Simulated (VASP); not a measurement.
# GaAs (P6_3mc) in VASP: equation of state

Aim: energy against volume of GaAs in PBEsol, for its equilibrium volume and stiffness.

Everything below comes from runs of VASP 6.6.1. Logs are shortened: lines on timing, memory, paths and dates and some standing lists are left out, and cuts for length are marked.

**1. The structure**

The structure is hexagonal, space group P6_3mc (No. 186). The conventional cell has a = 3.994 Å, b = 3.994 Å, c = 6.586 Å, α = 90.00°, β = 90.00°, γ = 120.00°. As (site symmetry 3m) has 4 Ga at 2.45 to 2.46 Å as nearest neighbours. Ga (site symmetry 3m) has 4 As at 2.45 to 2.46 Å as nearest neighbours.

Measurements of this composition are mostly on another form, of space group No. 216.

**2. Equation of state, PBEsol, 21.38 Å³/atom (volume scaled by 0.94)**

File INCAR:

```
SYSTEM = GaAs
PREC = Accurate
ENCUT = 520
EDIFF = 1E-7
ISMEAR = -1
SIGMA = 0.05
LREAL = .FALSE.
LASPH = .TRUE.
NELM = 60
ALGO = Normal
ISIF = 2
LWAVE = .FALSE.
LCHARG = .FALSE.
GGA = PS
NBANDS = 26
```

File KPOINTS:

```
regular mesh
0
G
  8 8 4
  0 0 0
```

File POSCAR:

```
GaAs
1.0
    3.9120657221      0.0000000000      0.0000000000
   -1.9560328610      3.3879482966      0.0000000000
    0.0000000000      0.0000000000      6.4516610730
As Ga
2 2
Direct
    0.6666666667      0.3333333333      0.8740159000
    0.3333333333      0.6666666667      0.3740159000
    0.6666666667      0.3333333333      0.4999841000
    0.3333333333      0.6666666667      0.9999841000
```

Potentials or basis: VASP PAW PBE potentials, release 64 (As, Ga_d).

The run is started by

```sh
> cat potpaw_PBE.64/As/POTCAR potpaw_PBE.64/Ga_d/POTCAR > POTCAR
> mpirun -np 1 vasp_std > vasp.out
```

OUTCAR:

```text
SYSTEM = GaAs
   PREC = Accurate
   ENCUT = 520
   EDIFF = 1E-7
   ISMEAR = -1
   LREAL = .FALSE.
   LASPH = .TRUE.
   NELM = 60
   ISIF = 2
   GGA = PS

 Found     30 irreducible k-points:

 Following reciprocal coordinates:
            Coordinates               Weight
  0.000000  0.000000  0.000000      1.000000
  0.125000 -0.000000  0.000000      6.000000
  0.250000 -0.000000  0.000000      6.000000
  0.375000 -0.000000  0.000000      6.000000
  0.500000 -0.000000  0.000000      3.000000
  0.125000  0.125000  0.000000      6.000000
   k-points           NKPTS =     30   k-points in BZ     NKDIM =     30   number of bands    NBANDS=     26
   number of dos      NEDOS =    301   number of ions     NIONS =      4
   total plane-waves  NPLWV =  43200
   dimension x,y,z NGX =    30 NGY =   30 NGZ =   48
   dimension x,y,z NGXF=    60 NGYF=   60 NGZF=   96
   ions per type =               2   2
   NGX,Y,Z   is equivalent  to a cutoff of  12.75, 12.75, 12.37 a.u.
   NGXF,Y,Z  is equivalent  to a cutoff of  25.50, 25.50, 24.74 a.u.
 SYSTEM =  GaAs
   PREC   = accura    normal or accurate (medium, high low for compatibility)
   ISTART =      0    job   : 0-new  1-cont  2-samecut
   ICHARG =      2    charge: 1-file 2-atom 10-const
   ISPIN  =      1    spin polarized calculation?
   LNONCOLLINEAR =      F non collinear calculations
   LSORBIT =      F    spin-orbit coupling
   LASPH  =      T    aspherical Exc in radial PAW
   ENCUT  =  520.0 eV  38.22 Ry    6.18 a.u.   7.27  7.27 12.00*2*pi/ulx,y,z
   NELM   =     60;   NELMIN=  2; NELMDL= -5     # of ELM steps
   EDIFF  = 0.1E-06   stopping-criterion for ELM
   LREAL  =      F    real-space projection
   EDIFFG = 0.1E-05   stopping-criterion for IOM
   NSW    =      0    number of steps for IOM
   IBRION =     -1    ionic relax: 0-MD 1-quasi-New 2-CG
   NFREE  =      0    steps in history (QN), initial steepest desc. (CG)
   ISIF   =      2    stress and relaxation
   ISYM   =      2    0-nonsym 1-usesym 2-fastsym
   POTIM  = 0.5000    time-step for ionic-motion
   TEBEG  =    0.0;   TEEND  =   0.0 temperature during run
   PSTRESS=    0.0 pullay stress
   NELECT =      36.0000    total number of electrons
   NUPDOWN=      -1.0000    fix difference up-down
   EMIN   =  10.00;   EMAX   =-10.00  energy-range for DOS
   EFERMI =   0.00;   METHOD = LEGACY
   ISMEAR =    -1;   SIGMA  =   0.05  broadening in eV -4-tet -1-fermi 0-gaus
   EFERMI_NEDOS =   21; number of points for ismear=-14 and -15
   IALGO  =     38    algorithm
   IMIX   =      4    mixing-type and parameters
     AMIX     =   0.40;   BMIX     =  1.00
     AMIX_MAG =   1.60;   BMIX_MAG =  1.00
  volume/ion in A,a.u.               =      21.38       144.26
  Fermi-wavevector in a.u.,A,eV,Ry     =   1.226980  2.318656 20.483300  1.505480
  Thomas-Fermi vector in A             =   2.361961
   LORBIT       =      0    0 simple, 1 ext, 2 COOP (PROOUT), +10 PAW based schemes
   GGA     = PS    functional components
   LHFCALC =     F    Hartree Fock is set to
   AEXX    =    0.0000 exact exchange contribution
   IVDW    =     0    specifies the selected vdW correction
   LEPSILON=     F    determine dielectric tensor
   LRPA    =     F    only Hartree local field effects (RPA)
 non-spin polarized calculation
  energy-cutoff  :      520.00
  volume of cell :       85.51
 maximum number of plane-waves:      2364
 NGX is ok and might be reduce to    30
   NGX = 15   NGY = 15   NGZ = 23

 number of electron      36.0000025 magnetization

 Free energy of the ion-electron system (eV)
  ---------------------------------------------------
  ext. energy  EPLUGINS =         0.00000000
  ---------------------------------------------------
  free energy    TOTEN  =       -18.06355912 eV

  energy without entropy =      -18.06355435  energy(sigma->0) =      -18.06355674

 E-fermi :   4.8477     XC(G=0): -10.0162

 val. band max:        4.4457882594   @ k =   0.0000   0.0000   0.0000
 cond. band min:       5.2200998116   @ k =   0.0000   0.0000   0.0000
 fundamental gap:      0.7743115521
 Fermi energy:         4.8476846390

 k-point     1 :       0.0000    0.0000    0.0000
  band No.  band energies     occupation
      1     -10.6566      2.00000
      2     -10.5544      2.00000
      3     -10.5504      2.00000
      4     -10.5504      2.00000
      5     -10.5352      2.00000
      6     -10.5352      2.00000
[... 18 lines left out ...]
     25       9.8924      0.00000
     26      11.6615      0.00000

 k-point     2 :       0.1250   -0.0000    0.0000
  band No.  band energies     occupation
      1     -10.6617      2.00000
      2     -10.5696      2.00000
      3     -10.5498      2.00000
      4     -10.5461      2.00000
      5     -10.5299      2.00000
      6     -10.5297      2.00000
[... 18 lines left out ...]
     25      10.5500      0.00000
     26      11.1724      0.00000

 k-point     3 :       0.2500   -0.0000    0.0000
  band No.  band energies     occupation
      1     -10.6741      2.00000
      2     -10.6098      2.00000
      3     -10.5406      2.00000
      4     -10.5372      2.00000
      5     -10.5168      2.00000
      6     -10.5165      2.00000
[... 18 lines left out ...]
     25      11.5000      0.00000
     26      11.9662      0.00000

 k-point     4 :       0.3750   -0.0000    0.0000
  band No.  band energies     occupation
      1     -10.6856      2.00000
      2     -10.6455      2.00000
      3     -10.5327      2.00000
      4     -10.5308      2.00000
      5     -10.5050      2.00000
      6     -10.5029      2.00000
[... 18 lines left out ...]
     25      12.0884      0.00000
     26      12.9667      0.00000

 k-point     5 :       0.5000   -0.0000    0.0000
  band No.  band energies     occupation
      1     -10.6894      2.00000
      2     -10.6601      2.00000
      3     -10.5299      2.00000
      4     -10.5290      2.00000
      5     -10.5005      2.00000
      6     -10.4969      2.00000
[... 18 lines left out ...]
     25      12.4895      0.00000
     26      13.2548      0.00000

 k-point     6 :       0.1250    0.1250    0.0000
  band No.  band energies     occupation
      1     -10.6700      2.00000
      2     -10.5982      2.00000
      3     -10.5427      2.00000
      4     -10.5401      2.00000
      5     -10.5213      2.00000
      6     -10.5206      2.00000
[... 18 lines left out ...]
     25      10.7103      0.00000
     26      11.6875      0.00000

 [... further k-points ...]

------------------------ aborting loop because EDIFF is reached ----------------------------------------

  FORCE on cell =-STRESS in cart. coord.  units (eV):
  Direction    XX          YY          ZZ          XY          YZ          ZX
  --------------------------------------------------------------------------------------
  -------------------------------------------------------------------------------------
  Total        2.5379734      2.5379734      2.4771717      0.0000000      0.0000000      0.0000000
  in kB       47.5535762     47.5535762     46.4143456      0.0000000      0.0000000      0.0000000
  external PRESSURE =      47.1738327 kB  Pullay stress =       0.0000000 kB

 VOLUME and BASIS-vectors are now :
 -----------------------------------------------------------------------------
  energy-cutoff  :      520.00
  volume of cell :       85.51
      direct lattice vectors                 reciprocal lattice vectors
     3.912065722  0.000000000  0.000000000     0.255619427  0.147581945  0.000000000
    -1.956032861  3.387948297  0.000000000     0.000000000  0.295163890  0.000000000
     0.000000000  0.000000000  6.451661073     0.000000000  0.000000000  0.154998843

 POSITION                                       TOTAL-FORCE (eV/Angst)
 -----------------------------------------------------------------------------------
      1.95603      1.12932      5.63885         0.000000     -0.000000     -0.030259
     -0.00000      2.25863      2.41302        -0.000000     -0.000000     -0.030259
      1.95603      1.12932      3.22573         0.000000     -0.000000      0.030259
     -0.00000      2.25863      6.45156        -0.000000      0.000000      0.030259
 -----------------------------------------------------------------------------------
    total drift:                               -0.000000     -0.000001     -0.000512

  FREE ENERGIE OF THE ION-ELECTRON SYSTEM (eV)
  ---------------------------------------------------
  free  energy   TOTEN  =       -18.0635591244 eV

  energy  without entropy=      -18.0635543457  energy(sigma->0) =      -18.06355674
```

OSZICAR:

```text
N       E                     dE             d eps       ncg     rms          rms(c)
DAV:   1     0.246411733323E+03    0.24641E+03   -0.17045E+04  1572   0.199E+03
DAV:   2     0.111213117466E+02   -0.23529E+03   -0.22600E+03  1656   0.439E+02
DAV:   3    -0.175990047132E+02   -0.28720E+02   -0.28329E+02  1948   0.123E+02
DAV:   4    -0.184862819084E+02   -0.88728E+00   -0.88443E+00  1790   0.221E+01
DAV:   5    -0.185046577012E+02   -0.18376E-01   -0.18361E-01  1956   0.311E+00    0.442E+00
DAV:   6    -0.181393045503E+02    0.36535E+00   -0.52677E-01  2262   0.122E+01    0.252E+00
DAV:   7    -0.180656595210E+02    0.73645E-01   -0.25694E-01  2044   0.334E+00    0.723E-01
DAV:   8    -0.180633376602E+02    0.23219E-02   -0.43361E-02  1898   0.261E+00    0.219E-01
DAV:   9    -0.180634880087E+02   -0.15035E-03   -0.46989E-03  1990   0.112E+00    0.708E-02
DAV:  10    -0.180634992429E+02   -0.11234E-04   -0.61404E-04  1856   0.224E-01    0.274E-02
DAV:  11    -0.180635601526E+02   -0.60910E-04   -0.12482E-04  1918   0.713E-02    0.131E-02
DAV:  12    -0.180635590550E+02    0.10976E-05   -0.89594E-06  1694   0.275E-02    0.942E-03
DAV:  13    -0.180635594305E+02   -0.37548E-06   -0.39141E-06  1890   0.964E-03    0.466E-03
DAV:  14    -0.180635590428E+02    0.38773E-06   -0.86753E-07  1414   0.405E-03    0.717E-04
DAV:  15    -0.180635591244E+02   -0.81603E-07   -0.71392E-08   904   0.174E-03
   1 F= -.18063559E+02 E0= -.18063557E+02  d E =-.477863E-05
```

It took 41 s on 1 thread of Intel Xeon Platinum 8488C (Sapphire Rapids), shared host; peak memory 0.22 GiB.

Results:

| Quantity | Value |
| --- | --- |
| Free energy | -18.0636 eV |
| Pressure | 4.7 GPa |
| Largest force | 0.030 eV/Å |
| Band gap on the k mesh | 0.77 eV, direct |

Caveat: the PAW data sets were made with another functional, which shifts forces and pressure a little.

**3. Equation of state, PBEsol, 21.83 Å³/atom (volume scaled by 0.96)**

INCAR is that of step 2.

KPOINTS is that of step 2.

File POSCAR:

```
GaAs
1.0
    3.9396163884      0.0000000000      0.0000000000
   -1.9698081942      3.4118078735      0.0000000000
    0.0000000000      0.0000000000      6.4970968029
As Ga
2 2
Direct
    0.6666666667      0.3333333333      0.8740159000
    0.3333333333      0.6666666667      0.3740159000
    0.6666666667      0.3333333333      0.4999841000
    0.3333333333      0.6666666667      0.9999841000
```

Potentials or basis: VASP PAW PBE potentials, release 64 (As, Ga_d).

The run is started by

```sh
> cat potpaw_PBE.64/As/POTCAR potpaw_PBE.64/Ga_d/POTCAR > POTCAR
> mpirun -np 1 vasp_std > vasp.out
```

It took 42 s on 1 thread of Intel Xeon Platinum 8488C (Sapphire Rapids), shared host; peak memory 0.22 GiB.

It converged, with:

- Free energy: -18.1068 eV
- Pressure: 2.9 GPa
- Largest force: 0.022 eV/Å
- Band gap on the k mesh: 0.72 eV, direct

Caveat: the PAW data sets were made with another functional, which shifts forces and pressure a little.

**4. Equation of state, PBEsol, 22.29 Å³/atom (volume scaled by 0.98)**

INCAR is that of step 3.

KPOINTS is that of step 3.

File POSCAR:

```
GaAs
1.0
    3.9667870152      0.0000000000      0.0000000000
   -1.9833935076      3.4353383265      0.0000000000
    0.0000000000      0.0000000000      6.5419057830
As Ga
2 2
Direct
    0.6666666667      0.3333333333      0.8740159000
    0.3333333333      0.6666666667      0.3740159000
    0.6666666667      0.3333333333      0.4999841000
    0.3333333333      0.6666666667      0.9999841000
```

The run is started by

```sh
> cat potpaw_PBE.64/As/POTCAR potpaw_PBE.64/Ga_d/POTCAR > POTCAR
> mpirun -np 1 vasp_std > vasp.out
```

Run time: 42 s. Hardware: 1 thread of Intel Xeon Platinum 8488C (Sapphire Rapids), shared host; peak memory 0.22 GiB.

The run converged. Its results:

* Free energy: -18.1304 eV
* Pressure: 1.3 GPa
* Largest force: 0.014 eV/Å
* Band gap on the k mesh: 0.56 eV, direct

Caveat: the PAW data sets were made with another functional, which shifts forces and pressure a little.

**5. Equation of state, PBEsol, 23.20 Å³/atom (volume scaled by 1.02)**

INCAR is that of step 4.

KPOINTS is that of step 4.

File POSCAR:

```
GaAs
1.0
    4.0200388328      0.0000000000      0.0000000000
   -2.0100194164      3.4814557534      0.0000000000
    0.0000000000      0.0000000000      6.6297270783
As Ga
2 2
Direct
    0.6666666667      0.3333333333      0.8740159000
    0.3333333333      0.6666666667      0.3740159000
    0.6666666667      0.3333333333      0.4999841000
    0.3333333333      0.6666666667      0.9999841000
```

The run is started by

```sh
> cat potpaw_PBE.64/As/POTCAR potpaw_PBE.64/Ga_d/POTCAR > POTCAR
> mpirun -np 1 vasp_std > vasp.out
```

It took 41 s on 1 thread of Intel Xeon Platinum 8488C (Sapphire Rapids), shared host; peak memory 0.23 GiB.

It converged, with:

| Quantity | Value |
| --- | --- |
| Free energy | -18.1275 eV |
| Pressure | -1.5 GPa |
| Band gap on the k mesh | 0.27 eV, direct |

Caveat: the PAW data sets were made with another functional, which shifts forces and pressure a little.

**6. Equation of state, PBEsol, 23.65 Å³/atom (volume scaled by 1.04)**

INCAR is that of step 5.

KPOINTS is that of step 5.

File POSCAR:

```
GaAs
1.0
    4.0461437125      0.0000000000      0.0000000000
   -2.0230718563      3.5040632424      0.0000000000
    0.0000000000      0.0000000000      6.6727784604
As Ga
2 2
Direct
    0.6666666667      0.3333333333      0.8740159000
    0.3333333333      0.6666666667      0.3740159000
    0.6666666667      0.3333333333      0.4999841000
    0.3333333333      0.6666666667      0.9999841000
```

Potentials or basis: VASP PAW PBE potentials, release 64 (As, Ga_d).

The run is started by

```sh
> cat potpaw_PBE.64/As/POTCAR potpaw_PBE.64/Ga_d/POTCAR > POTCAR
> mpirun -np 1 vasp_std > vasp.out
```

It took 39 s on 1 thread of Intel Xeon Platinum 8488C (Sapphire Rapids), shared host; peak memory 0.23 GiB.

Results (log left out):

| Property | Result |
| --- | --- |
| Free energy | -18.1046 eV |
| Pressure | -2.6 GPa |
| Largest force | 0.003 eV/Å |
| Band gap on the k mesh | 0.13 eV, direct |

Caveat: the PAW data sets were made with another functional, which shifts forces and pressure a little.

**7. Equation of state, PBEsol, 24.11 Å³/atom (volume scaled by 1.06)**

INCAR is that of step 6.

KPOINTS is that of step 6.

File POSCAR:

```
GaAs
1.0
    4.0719160234      0.0000000000      0.0000000000
   -2.0359580117      3.5263827183      0.0000000000
    0.0000000000      0.0000000000      6.7152813800
As Ga
2 2
Direct
    0.6666666667      0.3333333333      0.8740159000
    0.3333333333      0.6666666667      0.3740159000
    0.6666666667      0.3333333333      0.4999841000
    0.3333333333      0.6666666667      0.9999841000
```

The run is started by

```sh
> cat potpaw_PBE.64/As/POTCAR potpaw_PBE.64/Ga_d/POTCAR > POTCAR
> mpirun -np 1 vasp_std > vasp.out
```

It took 40 s on 1 thread of Intel Xeon Platinum 8488C (Sapphire Rapids), shared host; peak memory 0.23 GiB.

It converged, with:

```
Free energy            : -18.0697 eV
Pressure               : -3.6 GPa
Largest force          : 0.006 eV/Å
Band gap on the k mesh : none (metal or under the smearing width)
```

Caveat: the PAW data sets were made with another functional, which shifts forces and pressure a little.

**8. Equation of state, PBEsol**

No new run: the results of the series are fitted here.

What came out:

* Equilibrium volume: 22.69 Å³/atom
* Bulk modulus at fixed shape and positions: 69 GPa
* Pressure derivative of the bulk modulus: 5.0

Energy against volume, from the lowest point:
```tsv
volume (Å³/atom)	energy (meV/atom)
21.377	18.29
21.832	7.48
22.287	1.57
22.742	0.00
23.197	2.30
23.652	8.02
24.106	16.76
```

Caveat: the cell was scaled at fixed shape and fractional positions, which overstates the stiffness of a crystal with free parameters, most of all of layers and chains; the PAW data sets were made with another functional, which shifts forces and pressure a little.
